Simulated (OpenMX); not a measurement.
**AlAs under changes of volume**

One of the cells (22.675 Å³/atom); the others are scaled copies at fixed shape and fractional positions:

```
CELL_PARAMETERS angstrom
0.00000 2.83040 2.83040
2.83040 0.00000 2.83040
2.83040 2.83040 0.00000
ATOMIC_POSITIONS crystal
As 0.75000 0.75000 0.75000
Al 0.00000 0.00000 0.00000
```

- Program: OpenMX 3.8.5
- Functional: PBE
- Potentials or basis: OpenMX 2013 PBE set, As7.0-s3p2d2f1, Al7.0-s3p2d2, fixed grid of 45 × 45 × 45 points
- k mesh: 9 × 9 × 9
- Occupations: fermi-dirac, width 0.05 eV
- Spin: no spin polarisation

```tsv
volume (Å³/atom)	energy over the lowest point (meV/atom)	gap on the mesh (eV)
21.314	?	?
21.768	30.85	1.48
22.221	16.26	1.52
22.675	6.51	1.55
23.128	1.19	1.58
23.582	0.00	1.61
24.035	2.41	1.64
```

**Question.** What does the run at 21.314 Å³/atom give?

**Answer.** Energy over the lowest point 51.04 meV/atom; gap on the mesh 1.44 eV.

Worked out: A Birch-Murnaghan fit of order 3 (a polynomial in V^(-2/3)) to the other rows has its minimum at 23.50 Å³/atom with B0 = V·E''(V) = 69 GPa and B' = 3.8. It gives 50.86 meV/atom at 21.314 Å³/atom, against the run's 51.04. A straight line through the other rows of the gap, of slope 1.59 eV per unit of ln V, extrapolates to 1.45 eV, against the run's 1.44.

Energies are extrapolated to zero smearing.

Caveats: an odd mesh through Γ misses points on the zone boundary, where band edges often lie; the basis of atomic orbitals isn't converged, which shifts pressures, moduli and gaps. Spin-orbit coupling on As is left out.

Cost: 7 timed runs behind this (PBE single point; inputs of 2 atoms) needed 1.9 to 2.2 min of wall time each (median 2.2 min), on one thread of Intel Xeon 6975P-C (Granite Rapids). Launch command: `openmx AlAs.dat -nt 1 > AlAs.std`. The hosts were shared, so the times are rough.
